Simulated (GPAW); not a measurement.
# MoPt (P-6m2) in GPAW: notebook

Aim: see how the results for MoPt move with the level of theory and the settings. Levels: PBEsol, RPBE. Tasks: single point.

Program: GPAW 26.7.0. These are calculated values, not measurements. Logs are shortened: lines on timing, memory, paths and dates and some standing lists are left out, and cuts for length are marked. The log counts tension as positive stress, the text compression.

## (1) The crystal as given

The structure is hexagonal, space group P-6m2 (No. 187). The conventional cell has a = 2.821 Å, b = 2.821 Å, c = 4.527 Å, α = 90.00°, β = 90.00°, γ = 120.00°. Around Pt (site symmetry -6m2) lie 6 Mo at 2.79 Å and 6 Pt at 2.82 Å. Around Mo (site symmetry -6m2) lie 6 Pt at 2.79 Å and 6 Mo at 2.82 Å.

The cell comes from a database or a generator and needn't be the stable form of this composition.

## (2) Single point, PBEsol

Input file run.py:

```python
from ase.dft.bandgap import bandgap
from ase.io import read, write
from ase.units import GPa
from gpaw import GPAW, PW, setup_paths

setup_paths.insert(0, '.')

atoms = read('MoPt.xyz')

calc = GPAW(mode=PW(600),
            xc='PBEsol',
            kpts={'size': (11, 11, 6), 'gamma': True},
            occupations={'name': 'methfessel-paxton', 'order': 0, 'width': 0.02},
            nbands=28,
            convergence={'density': 1e-05, 'energy': 1e-05},
            maxiter=150,
            txt='gpaw.txt')
atoms.calc = calc
energy = atoms.get_potential_energy()
forces = atoms.get_forces()
stress = atoms.get_stress()
calc.write('gs.gpw')
write('result.traj', atoms)
print(f'Energy: {energy:.6f} eV')
print('Forces (eV/A):')
print(forces.round(4))
print('Stress (GPa):', (stress / GPa).round(3))
print('Fermi level:', round(calc.get_fermi_level(), 4), 'eV')
print(f'Gap: {bandgap(calc)[0]:.4f} eV, direct: {bandgap(calc, direct=True)[0]:.4f} eV')
```

Potentials or basis: PAW data sets generated in the run's folder for this functional, pw.

Command:

```bash
gpaw-setup -f PBEsol Mo Pt
OMP_NUM_THREADS=1 python run.py
```

gpaw.txt:

```text
__  _  _
 | _ |_)|_||  |
 |__||  | ||/\| - 26.7.0

Input parameters:
  mode=PW(ecut=600.0),
  convergence={'density': 1e-05, 'energy': 1e-05},
  kpts=MonkhorstPack(size=(11, 11, 6), gamma=True),
  maxiter=150,
  nbands=28,
  occupations=Occupations(name='methfessel-paxton', order=0, width=0.02),
  xc=XC(name='PBEsol')

Diagonalizing LCAO Hamiltonian
Converting LCAO to pw mode

        Pt

          Mo

Atoms  # Å, Bohr magnetons
|   | symbol |         x |        y |        z |    initial magnetic moments |
|---|--------|-----------|----------|----------|-----------------------------|
| 0 |     Pt | -0.000000 | 1.628979 | 2.263544 | ( 0.0000,  0.0000,  0.0000) |
| 1 |     Mo |  1.410737 | 0.814490 | 0.000000 | ( 0.0000,  0.0000,  0.0000) |

Unit cell  # Å
| periodic |         x |        y |        z |  lengths |     angles |
|----------|-----------|----------|----------|----------|------------|
|      yes |  2.821475 | 0.000000 | 0.000000 | 2.821475 |  90.000000 |
|      yes | -1.410737 | 2.443469 | 0.000000 | 2.821475 |  90.000000 |
|      yes |  0.000000 | 0.000000 | 4.527088 | 4.527088 | 120.000000 |

Number of symmetries: 12
Symmetry operations  # r_c * U_cc + t_c -> r_c
|    | kind |            matrix            |
|----|------|------------------------------|
|  0 |  σ   |  1, 1, 0,  0,-1, 0,  0, 0, 1 |
|  1 |  C2  |  1, 1, 0,  0,-1, 0,  0, 0,-1 |
|  2 |  E   |  1, 0, 0,  0, 1, 0,  0, 0, 1 |
|  3 |  σ   |  1, 0, 0,  0, 1, 0,  0, 0,-1 |
|  4 |  C3  |  0, 1, 0, -1,-1, 0,  0, 0, 1 |
|  5 |  S3  |  0, 1, 0, -1,-1, 0,  0, 0,-1 |
|  6 |  σ   |  0,-1, 0, -1, 0, 0,  0, 0, 1 |
|  7 |  C2  |  0,-1, 0, -1, 0, 0,  0, 0,-1 |
|  8 |  σ   | -1, 0, 0,  1, 1, 0,  0, 0, 1 |
|  9 |  C2  | -1, 0, 0,  1, 1, 0,  0, 0,-1 |
| 10 |  C3  | -1,-1, 0,  1, 0, 0,  0, 0, 1 |
| 11 |  S3  | -1,-1, 0,  1, 0, 0,  0, 0,-1 |

BZ-sampling:
  Number of BZ points: 726
  Number of IBZ points: 64

  Monkhorst-Pack size: [11, 11, 6]
  Monkhorst-Pack shift: [0.0, 0.0, 0.08333333333333333]

K-points  # in reciprocal-cell coordinates
|     |                                coordinates |     weight |
|-----|--------------------------------------------|------------|
|   0 | (  0.00000000,   0.00000000,   0.00000000) | 0.00137741 |
|   1 | (  0.00000000,   0.00000000,   0.16666667) | 0.00275482 |
|   2 | (  0.00000000,   0.00000000,   0.33333333) | 0.00275482 |
|   3 | (  0.00000000,   0.00000000,   0.50000000) | 0.00137741 |
|   4 | (  0.09090909,   0.00000000,   0.00000000) | 0.00826446 |
|   5 | (  0.09090909,   0.00000000,   0.16666667) | 0.01652893 |
|   6 | (  0.09090909,   0.00000000,   0.33333333) | 0.01652893 |
|   7 | (  0.09090909,   0.00000000,   0.50000000) | 0.00826446 |
|   8 | (  0.18181818,  -0.09090909,   0.00000000) | 0.00826446 |
|   9 | (  0.18181818,  -0.09090909,   0.16666667) | 0.01652893 |
| ... |                                            |            |
|  63 | (  0.45454545,   0.45454545,   0.50000000) | 0.00826446 |

Plane wave coefficients: 1087
Cutoff: 600.0 eV

Spin-components: 1 (collinear spins)
Bands:           28
Projectors:      12
Spin-degeneracy: 2
Datatype:        complex128

Parallelization:
  kpt:    1
  domain: 1
  band:   1

Density:
  Valence electrons: 30.0
  Components: 1
  Grid points: [16 16 27]
  Charge: 0.0  # |e|

Potential:
  Grid points: [16 16 27]

species:
  Pt:
    name:    Platinum
    Z:       78.0
    valence: 16
    core:    62
    charge:  0.0  # [|e|]
    compensation charges:
      type: gauss
      rc: 0.41  # [Å]
      lmax: 2
    cutoffs:
      filter: 2.26  # [Å]
      core: 2.26  # [Å]
    projectors
    | kind |    occ | energy [eV] | rcut [Å] |
    |------|--------|-------------|----------|
    |   6s |  1.000 |      -5.666 |    1.307 |
    |   5p |  6.000 |     -56.073 |    1.371 |
    |   6p |  0.000 |      -0.783 |    1.371 |
    |   5d |  9.000 |      -6.179 |    1.307 |
    |    s |        |      21.545 |    1.307 |
    |    d |        |      21.032 |    1.307 |

    Using partial waves for Pt as LCAO basis

  Mo:
    name:    Molybdenum
    Z:       42.0
    valence: 14
    core:    28
    charge:  0.0  # [|e|]
    compensation charges:
      type: gauss
      rc: 0.38  # [Å]
      lmax: 2
    cutoffs:
      filter: 2.16  # [Å]
      core: 1.42  # [Å]
    projectors
    | kind |    occ | energy [eV] | rcut [Å] |
    |------|--------|-------------|----------|
    |   4s |  2.000 |     -64.262 |    1.238 |
    |   5s |  1.000 |      -4.116 |    1.238 |
    |   4p |  6.000 |     -38.461 |    1.296 |
    |   5p |  0.000 |      -1.012 |    1.296 |
    |   4d |  5.000 |      -3.770 |    1.296 |
    |    d |        |      23.442 |    1.296 |

    Using partial waves for Mo as LCAO basis

Reference energy: -610310.302235  # eV

eigensolver:
  PPCG
  Converge bands: occupied
  niter=2

density mixing:
  MSR1-Mixer
  Pratt-step length: 0.05
  Maximum mixing coefficient: 0.75
  Old densities: 10
  SVD Regularization: 0.005
  Good broyden scale: 1.0
  Trust region scale: 1.0
  Backstep threshold: 4.0
  History deletion threshold: 6.0
  Fourier metric: weight=20.0, sigma=0.015

occupation numbers:
  Methfessel-Paxton:
    width: 0.0200  # eV
    order: 0

poisson solver:
  ecut: 4800.0  # eV

xc functional:
  name: PBEsol with 2 nearest neighbor stencil

convergence criteria:
- Maximum integral of absolute [dens]ity change: 1e-05 electrons / valence electron
- Maximum [total energy] change in last 3 cyles: 1e-05 eV / valence electron
- Maximum integral of absolute [eigenst]ate change: 4e-08 eV^2 / valence electron
maximum number of iterations: 150

SCF iterations
|iter     | |      energy | eigst |  dens |
|---------|-|-------------|-------|-------|
|iter:   1| |  -21.484499 | +0.31 |       |
|iter:   2| |  -21.009160 | -2.24 | -1.01 |
|iter:   3| |  -20.354362 | -1.85 | -1.08 |
|iter:   4| |  -19.724769 | -2.10 | -1.23 |
|iter:   5| |  -19.715071 | -3.71 | -2.01 |
|iter:   6| |  -19.712144 | -3.42 | -2.25 |
|iter:   7| |  -19.712269 | -4.93 | -3.04 |
|iter:   8| |  -19.712319c| -5.68 | -3.54 |
|iter:   9| |  -19.712329c| -6.19 | -3.91 |
|iter:  10| |  -19.712330c| -8.16c| -4.18 |
|iter:  11| |  -19.712330c| -8.02c| -4.58 |
|iter:  12| |  -19.712330c| -8.92c| -5.62c|

Converged in 12 steps
Energy contributions relative to reference atoms: (reference = -610310.302235)

Energy contributions:
  Kinetic:         -30.417486
  Coulomb:          21.458022
  Zero:             -0.789320
  External:          0.000000
  Xc:               -9.963314
  Entropy:          -0.000464
  Spinorbit:         0.000000
  ----------------------------
  Free energy:     -19.712562
  Extrapolated:    -19.712330

dipole moment: (0.044036, -0.025423, -16.967281)  # |e|*Ang

Fermi level: 12.619
Eigenvalues  # (at kpt = [0.000, 0.000, 0.000])
| band index |      eig [eV] | occ [0-2] |
|------------|---------------|-----------|
|          0 |       -48.529 |     2.000 |
|        ... |               |           |
|          8 |         6.301 |     2.000 |
|          9 |         8.879 |     2.000 |
|         10 |         8.879 |     2.000 |
|         11 |        10.154 |     2.000 |
|         12 |        10.240 |     2.000 |
|         13 |        10.240 |     2.000 |
[... 8 lines left out ...]
|         22 |        29.560 |     0.000 |
|         23 |        33.087 |     0.000 |
|        ... |               |           |
|         27 |        35.075 |     0.000 |

No gap
No difference between direct/indirect transitions

Forces  # eV/Ang
|       x |       y |       z |
|---------|---------|---------|
| 0.00000 | 0.00000 | 0.00000 |  # Pt   0
| 0.00000 | 0.00000 | 0.00000 |  # Mo   1

Stress tensor  # eV/Ang^3
|        x |        y |        z |
|----------|----------|----------|
| 0.072468 | 0.000000 | 0.000000 |
| 0.000000 | 0.072468 | 0.000000 |
| 0.000000 | 0.000000 | 0.065585 |

# Writing to gs.gpw (mode='')
```

Run time: 53 s. Hardware: 1 thread of Arm Neoverse V1, shared host; peak memory 0.17 GiB.

What came out:

| Quantity | Value |
| --- | --- |
| Free energy | -19.7126 eV |
| Pressure | -11.2 GPa |
| Band gap on the k mesh | none (metal or under the smearing width) |

Levels at points of the mesh, in eV from the Fermi level:
```csv
k point,band 12,band 13,band 14,band 15,band 16,band 17,band 18,band 19
"(0.00, 0.00, 0.00)",-2.46,-2.38,-2.38,-0.71,-0.71,0.25,2.03,2.03
"(0.00, 0.00, 0.50)",-3.88,-2.66,-2.66,-2.07,0.04,0.04,1.95,1.95
```

The run has no spin-orbit coupling, so splittings on Pt are missing.

## (3) Single point, RPBE

Changes to run.py since step 2:

```diff
@@ -3,10 +3,8 @@
 from ase.units import GPa
-from gpaw import GPAW, PW, setup_paths
+from gpaw import GPAW, PW
 
-setup_paths.insert(0, '.')
-
-atoms = read('MoPt.xyz')
+atoms = read('POSCAR')
 
 calc = GPAW(mode=PW(600),
-            xc='PBEsol',
+            xc='RPBE',
             kpts={'size': (11, 11, 6), 'gamma': True},
```

Input file POSCAR:

```
MoPt
1.0
    2.8214747274      0.0000000000      0.0000000000
   -1.4107373637      2.4434687900      0.0000000000
    0.0000000000      0.0000000000      4.5270880000
Pt Mo
1 1
Direct
    0.3333333333      0.6666666667      0.5000000000
    0.6666666667      0.3333333333      0.0000000000
```

Potentials or basis: the program's PAW data sets (release 1.2.1) made for this functional, pw.

Command:

```bash
OMP_NUM_THREADS=1 python run.py
```

It took 49 s on 1 thread of Arm Neoverse V1, shared host; peak memory 0.17 GiB.

The run converged. Its results:

```yaml
Free_energy: -16.7838 eV
Pressure: 1.8 GPa
Band_gap_on_the_k_mesh: none (metal or under the smearing width)
```

Stress tensor (GPa, compression positive):
```
1.27 0.00 0.00
0.00 1.27 0.00
0.00 0.00 2.96
```

Levels at points of the mesh, in eV from the Fermi level:
| k point | band 12 | band 13 | band 14 | band 15 | band 16 | band 17 | band 18 | band 19 |
| --- | --- | --- | --- | --- | --- | --- | --- | --- |
| (0.00, 0.00, 0.00) | -2.45 | -2.38 | -2.38 | -0.71 | -0.71 | 0.31 | 2.02 | 2.02 |
| (0.00, 0.00, 0.50) | -3.86 | -2.66 | -2.66 | -2.05 | 0.03 | 0.03 | 1.94 | 1.94 |
